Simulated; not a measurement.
TaP, DFT, PBEsol, PAW with the program's default frozen-core files, scalar-relativistic, run on 1 thread of Arm Neoverse V1 on a shared host.

The geometry is COD entry 9008974, unchecked; take it as a test cell. The listed cell was then made from it by scaling, straining or moving an atom.

Command: `dft run input.yaml --threads 1 --pin off --max-ram 4096MiB --backend cpu --events-out ev --progress --plain --runs-dir out`

```yaml
crystal:
  lattice:
    - [-1.6282, 1.68515, 5.695]
    - [1.68515, -1.6282, 5.695]
    - [1.64485, 1.64485, -5.67835]
  atoms:
    - { symbol: Ta, position: [0.0, 0.0, 0.0] }
    - { symbol: Ta, position: [0.75, 0.25, 0.5] }
    - { symbol: P, position: [0.5, 0.5, 0.0] }
    - { symbol: P, position: [0.25, 0.75, 0.5] }
kpoints:
  mp_grid: { grid: [17, 17, 17] }
scf:
  occupations: { method: fermi_dirac, width: 0.05 }
hamiltonian:
  xc: pbesol
  pseudopotentials: { kind: paw }
output:
  forces: true
  stress: true
  eigenvalues: true
  efg: { contact_densities: true }
```

(1) How large is the problem that the program sets up?

(2) Estimate the wall time and the peak memory.

Answers

(1) 1305 irreducible k-points, 1219 plane waves at Γ, 22 bands.

(2) 2.7 min of wall time for 6 SCF iterations, with a peak of 1.6 GiB. Times on shared machines scatter by tens of per cent.
